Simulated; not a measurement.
Runs of the program on Co. The structure is trigonal, space group P-3m1 (No. 164). The conventional cell has a = 2.487 Å, b = 2.487 Å, c = 4.063 Å, α = 90.00°, β = 90.00°, γ = 120.00°. Co (site symmetry 3m) has 12 Co at 2.42 to 2.55 Å as nearest neighbours. This isn't the form of Co at room conditions, which is hcp.

```tsv
task	level	cell	cutoff (eV)	pressure (GPa)	moment (μB)	largest force (eV/Å)
band structure	r2SCAN	as given	328	-3.2	3.59	(a)
band structure	LDA	as given	328	-17.9	(b)	0.41
relaxation of cell and atoms	PBEsol	relaxed to 5 GPa	-	5.0	3.07	-
relaxation of cell and atoms	PBEsol	relaxed to 20 GPa	-	20.0	2.99	-
relaxation of cell and atoms	PBEsol	relaxed to 10 GPa	-	10.0	(c)	-
```

Alike in all rows: potentials or basis all-electron LAPW, scalar-relativistic; spin collinear, ferromagnetic start; k mesh 12 × 12 × 7; smearing fermi-dirac 0.05 eV; basis error allowed 0.001 eV/atom.

Task: Fill in the values left out.

Result: (a) 0.17; (b) 3.17; (c) 3.03.

Cost: 5 timed runs behind this (inputs of 2 atoms) took 27 s to 3.2 min of wall time each (median 2.7 min), on 2 threads of Arm Neoverse N1 or Arm Neoverse V2. The hosts were shared, and the program was a development build.
